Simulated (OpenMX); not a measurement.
# Cr (Im-3m) in OpenMX: equation of state

How stiff is Cr in PBE, and what volume does it want? The cell is scaled to several volumes.

Program: OpenMX 3.8.5. These are calculated values, not measurements. Logs are shortened: lines on timing, memory, paths and dates and some standing lists are left out, and cuts for length are marked.

**1. The crystal as given**

It takes space group Im-3m (No. 229, cubic). The conventional cell has a = 2.969 Å, b = 2.969 Å, c = 2.969 Å, α = 90.00°, β = 90.00°, γ = 90.00°. Cr (site symmetry m-3m) has 8 Cr at 2.57 Å as nearest neighbours.

**2. Single point, PBE, collinear spin, ferromagnetic start, 12.82 Å³/atom (volume scaled by 0.98)**

Cr.dat

```
System.CurrrentDirectory             ./
System.Name                          Cr
DATA.PATH                            ./DFT_DATA13
level.of.stdout                      1
level.of.fileout                     0
Species.Number                       1
<Definition.of.Atomic.Species
  Cr  Cr6.0-s3p2d2           Cr_PBE13
Definition.of.Atomic.Species>

Atoms.Number                         1
Atoms.SpeciesAndCoordinates.Unit     FRAC
<Atoms.SpeciesAndCoordinates
    1  Cr    0.0000000000    0.0000000000    0.0000000000   8.500  5.500
Atoms.SpeciesAndCoordinates>

Atoms.UnitVectors.Unit               Ang
<Atoms.UnitVectors
    -1.4744866279    1.4744866279    1.4744866279
     1.4744866279   -1.4744866279    1.4744866279
     1.4744866279    1.4744866279   -1.4744866279
Atoms.UnitVectors>

scf.XcType                           GGA-PBE
scf.SpinPolarization                 on
scf.ElectronicTemperature            580.226
scf.maxIter                          160
scf.EigenvalueSolver                 band
scf.Kgrid                            13 13 13
scf.Mixing.Type                      rmm-diisk
scf.Init.Mixing.Weight               0.01
scf.Min.Mixing.Weight                0.001
scf.Max.Mixing.Weight                0.2
scf.Mixing.History                   40
scf.Mixing.StartPulay                15
scf.criterion                        1.0e-8
MD.Type                              nomd
scf.Ngrid                            25 25 25
scf.energycutoff                     400.0
```

Potentials or basis: OpenMX 2013 PBE set, Cr6.0-s3p2d2, fixed grid of 25 × 25 × 25 points.

Run with:

```
> openmx Cr.dat -nt 1 > Cr.std
```

Cr.out:

```text
Required cutoff energy (Ryd) for 3D-grids = 397.2560
      Used cutoff energy (Ryd) for 3D-grids = 397.2560, 397.2560, 397.2560
  Num. of grids of a-, b-, and c-axes = 25, 25, 25

  Num.Grid1.    25
  Num.Grid2.    25
  Num.Grid3.    25

  Cell_Volume =     86.532452675924 (Bohr^3)
  GridVol     =      0.005538076971 (Bohr^3)
  Cell vectors (bohr) of the grid cell (gtv)
    gtv_a = -0.111455028022,  0.111455028022,  0.111455028022
    gtv_b =  0.111455028022, -0.111455028022,  0.111455028022
    gtv_c =  0.111455028022,  0.111455028022, -0.111455028022
    |gtv_a| =  0.193045771293
    |gtv_b| =  0.193045771293
    |gtv_c| =  0.193045771293

***********************************************************

***********************************************************
                  SCF history at MD= 1
***********************************************************

   SCF=   1  NormRD=  1.000000000000  Uele= -18.004625168888
   SCF=   2  NormRD=  3.825478096753  Uele= -18.011689133221
   SCF=   3  NormRD=  3.823347208048  Uele= -18.012353086997
   SCF=   4  NormRD=  3.414261820887  Uele= -18.144973435308
   SCF=   5  NormRD=  3.150770796764  Uele= -18.225444318504
   SCF=   6  NormRD=  2.939607742001  Uele= -18.281242662065
   SCF=   7  NormRD=  2.753560079285  Uele= -18.323488727811
   SCF=   8  NormRD=  2.568034702947  Uele= -18.356734940378
   SCF=   9  NormRD=  2.361527972450  Uele= -18.382787164480
   SCF=  10  NormRD=  2.149116976614  Uele= -18.401841969573
[... 13 lines left out ...]
   SCF=  24  NormRD=  0.000878257184  Uele= -18.473278745085
   SCF=  25  NormRD=  0.000357932245  Uele= -18.473082438970
   SCF=  26  NormRD=  0.000100925648  Uele= -18.473113278048
   SCF=  27  NormRD=  0.000020310556  Uele= -18.473123533172
   SCF=  28  NormRD=  0.000004048112  Uele= -18.473125726075
   SCF=  29  NormRD=  0.000001125567  Uele= -18.473126115809
   SCF=  30  NormRD=  0.000000221606  Uele= -18.473126246545
   SCF=  31  NormRD=  0.000000089302  Uele= -18.473126265338
   SCF=  32  NormRD=  0.000000012470  Uele= -18.473126276266
   SCF=  33  NormRD=  0.000000003196  Uele= -18.473126278165

***********************************************************
        Total energy (Hartree) at MD = 1
***********************************************************

  Uele.        -18.473126278165

  Ukin.         39.694356734020
  UH0.        -877.155487734416
  UH1.           0.005335101843
  Una.         -39.394278508548
  Unl.          -5.066046365302
  Uxc0.         -5.624213635236
  Uxc1.         -5.624213635419
  Ucore.       805.669309384467
  Uhub.          0.000000000000
  Ucs.           0.000000000000
  Uzs.           0.000000000000
  Uzo.           0.000000000000
  Uef.           0.000000000000
  UvdW           0.000000000000
  Utot.        -87.495238658590

[... 42 lines left out ...]
    7   -0.17763151208954  -0.17763151210829
    8   -0.15579909192442  -0.15579909196228
    9   -0.15579861299418  -0.15579861303206
   10    0.12431160228410   0.12431160249900
   11    0.12431341474296   0.12431341495786
   12    0.14644001600797   0.14644001622170
   13    0.42969733038531   0.42969733057661
[... 9 lines left out ...]
    3   -1.81831391806729  -1.81831391810299
    4   -1.81475368177365  -1.81475368181010
    5   -0.34829667429767  -0.34829667415769
    6   -0.34615714107246  -0.34615714092839
    7   -0.21261187371783  -0.21261187371037
    8   -0.17617639055164  -0.17617639056766
    9   -0.15349115290923  -0.15349115294764
   10    0.07435123578431   0.07435123597714
   11    0.11930286084361   0.11930286102175
   12    0.18361385223598   0.18361385243003
   13    0.48698218207201   0.48698218227200
   14    0.56390699040366   0.56390699060946
   15    2.00173109845433   2.00173109859148
   [... 4 higher levels ...]

   [... 1096 further k-points ...]

   kloop=1098
   k1=   0.00000 k2=  -0.00000 k3=   0.00000

    1   -2.87184382408750  -2.87184382413264
    2   -1.80283028609622  -1.80283028613710
    3   -1.80283024881646  -1.80283024885732
    4   -1.80281299287282  -1.80281299291324
    5   -0.50160627107469  -0.50160627079218
    6   -0.25832351303257  -0.25832351303192
    7   -0.25724821343922  -0.25724821343913
    8   -0.25724819419772  -0.25724819419763
    9   -0.19355765895734  -0.19355765891842
   10   -0.19355765659249  -0.19355765655357
   11    1.26402397223151   1.26402397237009
   12    1.26498642568799   1.26498642582560
   13    1.26498644253434   1.26498644267187
   14    1.46677069822165   1.46677069831888
   15    1.46714617133950   1.46714617143469
   [... 4 higher levels ...]

***********************************************************
                   Mulliken populations
***********************************************************

  Total spin moment (muB)   0.000000000

                    Up spin      Down spin     Sum           Diff
      1   Cr      7.000000000  7.000000000  14.000000000   0.000000000

 Sum of MulP: up   =     7.00000 down          =     7.00000
              total=    14.00000 ideal(neutral)=    14.00000

  Decomposed Mulliken populations

    1   Cr          Up spin      Down spin     Sum           Diff
            multiple
  s           0    0.994132280  0.994132280   1.988264559   0.000000000
   sum over m      0.994132280  0.994132280   1.988264559   0.000000000
  s           1    0.305960210  0.305960210   0.611920419   0.000000000
   sum over m      0.305960210  0.305960210   0.611920419   0.000000000
  s           2    0.003938889  0.003938889   0.007877777   0.000000000
   sum over m      0.003938889  0.003938889   0.007877777   0.000000000
   sum over m+mul  1.304031378  1.304031378   2.608062756   0.000000000
  px          0    0.987132949  0.987132949   1.974265898   0.000000000
  py          0    0.987132949  0.987132949   1.974265897   0.000000000
  pz          0    0.987132938  0.987132938   1.974265877   0.000000000
   sum over m      2.961398836  2.961398836   5.922797672   0.000000000
  px          1    0.136786581  0.136786580   0.273573161   0.000000000
  py          1    0.136786590  0.136786590   0.273573180   0.000000000
  pz          1    0.136786591  0.136786591   0.273573182   0.000000000
   sum over m      0.410359762  0.410359761   0.820719523   0.000000000
   sum over m+mul  3.371758597  3.371758597   6.743517194   0.000000001
  d3z^2-r^2   0    0.378506026  0.378506027   0.757012053  -0.000000000
  dx^2-y^2    0    0.378506006  0.378506006   0.757012012  -0.000000000
  dxy         0    0.529823558  0.529823558   1.059647116  -0.000000000
  dxz         0    0.529823498  0.529823498   1.059646997  -0.000000000
  dyz         0    0.529823536  0.529823536   1.059647072  -0.000000000
   sum over m      2.346482624  2.346482625   4.692965249  -0.000000000
  d3z^2-r^2   1   -0.009720337 -0.009720337  -0.019440675   0.000000000
  dx^2-y^2    1   -0.009720334 -0.009720334  -0.019440669   0.000000000
  dxy         1   -0.000943973 -0.000943973  -0.001887947  -0.000000000
  dxz         1   -0.000943981 -0.000943981  -0.001887962  -0.000000000
  dyz         1   -0.000943973 -0.000943973  -0.001887946  -0.000000000
   sum over m     -0.022272600 -0.022272600  -0.044545199   0.000000000
   sum over m+mul  2.324210025  2.324210025   4.648420050  -0.000000000

***********************************************************
       xyz-coordinates (Ang) and forces (Hartree/Bohr)
***********************************************************

<coordinates.forces
  1
    1    Cr     0.00000   0.00000   0.00000   0.000000000000 -0.000000000000  0.000000000000
coordinates.forces>

***********************************************************
       Fractional coordinates of the final structure
***********************************************************

     1     Cr     0.00000000000000   0.00000000000000   0.00000000000000
```

Run time: 91 s. Hardware: 1 thread of Intel Xeon 6975P-C (Granite Rapids), shared host; peak memory 0.33 GiB.

Results:

| Item | Value |
| --- | --- |
| Free energy | -2380.8701 eV |
| Band gap on the k mesh | none (metal or under the smearing width) |
| Net moment | 0.00 μB per cell |

Caveat: the starting moments collapsed, and a magnetic state may lie lower; the basis of atomic orbitals isn't converged, which shifts pressures, moduli and gaps.

**3. Single point, PBE, collinear spin, ferromagnetic start, 13.35 Å³/atom (volume scaled by 1.02)**

Cr.dat: that of step 2 with these lines changed.

```diff
@@ -18,5 +18,5 @@
 <Atoms.UnitVectors
-    -1.4744866279    1.4744866279    1.4744866279
-     1.4744866279   -1.4744866279    1.4744866279
-     1.4744866279    1.4744866279   -1.4744866279
+    -1.4942807567    1.4942807567    1.4942807567
+     1.4942807567   -1.4942807567    1.4942807567
+     1.4942807567    1.4942807567   -1.4942807567
 Atoms.UnitVectors>
```

Potentials or basis: OpenMX 2013 PBE set, Cr6.0-s3p2d2, fixed grid of 25 × 25 × 25 points.

Run with:

```
> openmx Cr.dat -nt 1 > Cr.std
```

Wall time 87 s (1 thread of Intel Xeon 6975P-C (Granite Rapids), shared host); peak memory 0.33 GiB.

It converged, with:

```
Free energy            : -2380.7895 eV
Band gap on the k mesh : none (metal or under the smearing width)
Net moment             : 0.00 μB per cell
```

Caveat: the starting moments collapsed, and a magnetic state may lie lower; the basis of atomic orbitals isn't converged, which shifts pressures, moduli and gaps.

**4. Single point, PBE, collinear spin, ferromagnetic start, 12.56 Å³/atom (volume scaled by 0.96)**

Cr.dat: that of step 3 with these lines changed.

```diff
@@ -18,5 +18,5 @@
 <Atoms.UnitVectors
-    -1.4942807567    1.4942807567    1.4942807567
-     1.4942807567   -1.4942807567    1.4942807567
-     1.4942807567    1.4942807567   -1.4942807567
+    -1.4643870875    1.4643870875    1.4643870875
+     1.4643870875   -1.4643870875    1.4643870875
+     1.4643870875    1.4643870875   -1.4643870875
 Atoms.UnitVectors>
```

Run with:

```
> openmx Cr.dat -nt 1 > Cr.std
```

Run time: 93 s. Hardware: 1 thread of Intel Xeon 6975P-C (Granite Rapids), shared host; peak memory 0.34 GiB.

It converged, with:

- Free energy: -2380.9020 eV
- Band gap on the k mesh: none (metal or under the smearing width)
- Net moment: 0.00 μB per cell

Caveat: the starting moments collapsed, and a magnetic state may lie lower; the basis of atomic orbitals isn't converged, which shifts pressures, moduli and gaps.

**5. Single point, PBE, collinear spin, ferromagnetic start, 13.61 Å³/atom (volume scaled by 1.04)**

Cr.dat: that of step 4 with these lines changed.

```diff
@@ -18,5 +18,5 @@
 <Atoms.UnitVectors
-    -1.4643870875    1.4643870875    1.4643870875
-     1.4643870875   -1.4643870875    1.4643870875
-     1.4643870875    1.4643870875   -1.4643870875
+    -1.5039841504    1.5039841504    1.5039841504
+     1.5039841504   -1.5039841504    1.5039841504
+     1.5039841504    1.5039841504   -1.5039841504
 Atoms.UnitVectors>
```

Run with:

```
> openmx Cr.dat -nt 1 > Cr.std
```

It took 86 s on 1 thread of Intel Xeon 6975P-C (Granite Rapids), shared host; peak memory 0.27 GiB.

Results (log left out):

```
Free energy            : -2380.7424 eV
Band gap on the k mesh : none (metal or under the smearing width)
Net moment             : 0.00 μB per cell
```

Caveat: the starting moments collapsed, and a magnetic state may lie lower; the basis of atomic orbitals isn't converged, which shifts pressures, moduli and gaps.

**6. Single point, PBE, collinear spin, ferromagnetic start, 12.30 Å³/atom (volume scaled by 0.94)**

Cr.dat: that of step 5 with these lines changed.

```diff
@@ -18,5 +18,5 @@
 <Atoms.UnitVectors
-    -1.5039841504    1.5039841504    1.5039841504
-     1.5039841504   -1.5039841504    1.5039841504
-     1.5039841504    1.5039841504   -1.5039841504
+    -1.4541462833    1.4541462833    1.4541462833
+     1.4541462833   -1.4541462833    1.4541462833
+     1.4541462833    1.4541462833   -1.4541462833
 Atoms.UnitVectors>
```

Potentials or basis: OpenMX 2013 PBE set, Cr6.0-s3p2d2, fixed grid of 25 × 25 × 25 points.

Run with:

```
> openmx Cr.dat -nt 1 > Cr.std
```

Wall time 98 s (1 thread of Intel Xeon 6975P-C (Granite Rapids), shared host); peak memory 0.36 GiB.

It converged, with:

- Free energy: -2380.9277 eV
- Band gap on the k mesh: none (metal or under the smearing width)
- Net moment: 0.00 μB per cell

Caveat: the starting moments collapsed, and a magnetic state may lie lower; the basis of atomic orbitals isn't converged, which shifts pressures, moduli and gaps.

**7. Single point, PBE, collinear spin, ferromagnetic start, 13.87 Å³/atom (volume scaled by 1.06)**

Cr.dat: that of step 6 with these lines changed.

```diff
@@ -18,5 +18,5 @@
 <Atoms.UnitVectors
-    -1.4541462833    1.4541462833    1.4541462833
-     1.4541462833   -1.4541462833    1.4541462833
-     1.4541462833    1.4541462833   -1.4541462833
+    -1.5135639255    1.5135639255    1.5135639255
+     1.5135639255   -1.5135639255    1.5135639255
+     1.5135639255    1.5135639255   -1.5135639255
 Atoms.UnitVectors>
```

Run with:

```
> openmx Cr.dat -nt 1 > Cr.std
```

Run time: 90 s. Hardware: 1 thread of Intel Xeon 6975P-C (Granite Rapids), shared host; peak memory 0.27 GiB.

The run converged. Its results:

- Free energy: -2380.6913 eV
- Band gap on the k mesh: none (metal or under the smearing width)
- Net moment: 0.00 μB per cell

Caveat: the starting moments collapsed, and a magnetic state may lie lower; the basis of atomic orbitals isn't converged, which shifts pressures, moduli and gaps.

**8. Equation of state, PBE, collinear spin, ferromagnetic start**

Potentials or basis: OpenMX 2013 PBE set, Cr6.0-s3p2d2, fixed grid of 25 × 25 × 25 points.

This step only gathers the single runs of the series.

What came out:

```yaml
Equilibrium_volume: "11.63 Å³/atom (rough: see the caveat)"
Bulk_modulus: 276 GPa (rough)
```

Energy against volume, from the lowest point:
```
volume (Å³/atom)  energy (meV/atom)
          12.299               0.00
          12.561              25.64
          12.823              57.58
          13.084              95.28
          13.346             138.18
          13.608             185.32
          13.870             236.35
```

Caveat: the minimum lies near or beyond the end of the volumes run; volumes in these bases differ from converged ones by about 1 %, for some elements by several; the basis of atomic orbitals isn't converged, which shifts pressures, moduli and gaps.
